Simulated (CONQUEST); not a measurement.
Crystal: TiTeSe.

```xyz
6
Lattice="3.6851 0.0000 0.0000 0.0000 6.3828 0.0000 0.0000 0.0000 6.6348" Properties=species:S:1:pos:R:3 pbc="T T T"
Te    0.0000    2.1276    4.9650
Te    1.8426    5.3190    4.9650
Se    0.0000    4.2552    1.5285
Se    1.8426    1.0638    1.5285
Ti    0.0000    0.0000    0.1412
Ti    1.8426    3.1914    0.1412
```

The cell comes from a database or a generator and needn't be the stable form of this composition.

- Program: CONQUEST 1.3
- Task: single point
- Functional: PBEsol
- Potentials or basis: PseudoDojo NC PBEsol, DZP, grid cutoff 150 Ha
- k mesh: 7 × 4 × 4
- Occupations: fermi-dirac, width 0.05 eV
- Spin: no spin polarisation

On this cell: pressure -1.6 GPa; largest force 0.222 eV/Å; band gap on the k mesh none (metal or under the smearing width).

The same run follows on a disturbed copy (atoms moved at random, drawn with an rms of 0.05 Å):

```
Te Se Ti
1.0
     3.68513    0.00000    0.00000
     0.00000    6.38283    0.00000
     0.00000    0.00000    6.63475
Te Se Ti
2 2 2
Direct
  0.00176 0.33731 0.75188
  0.50176 0.83731 0.75188
  0.48161 0.16178 0.23744
  0.98161 0.66178 0.23744
  0.49097 0.50858 0.01758
  0.99097 0.00858 0.01758
```

Question: What does the disturbed cell give?

Answer: The energy (extrapolated to zero smearing) moves by +14.4 meV/atom; pressure -1.8 GPa; largest force 0.808 eV/Å; band gap on the k mesh none (metal or under the smearing width).

Forces in eV/Å, atoms in the order of the input:
```
Te  -0.174 -0.017 -0.511
Te  -0.174 -0.017 -0.511
Se   0.214  0.266 -0.247
Se   0.214  0.266 -0.247
Ti  -0.025 -0.245  0.769
Ti  -0.025 -0.245  0.769
```

Stress tensor (GPa, compression positive):
```
-2.15  0.31  1.15
 0.31 -2.84  0.78
 1.15  0.78 -0.50
```

Caveats: the box holds several primitive cells, so bands are folded and the points are those of the box's own zone; the basis of atomic orbitals isn't converged, which shifts pressures, moduli and gaps; this functional lacks dispersion, which binds the layers, so the pressure and a relaxed spacing across them are unreliable (some runs).

Time and hardware: two timed runs behind this (PBEsol single point) needed 3.3 min of wall time each, on one thread of Intel Xeon Platinum 8259CL (Skylake/Cascade Lake). Launch command: `OMP_NUM_THREADS=1 Conquest`. The hosts were shared with other jobs, which can slow a run.
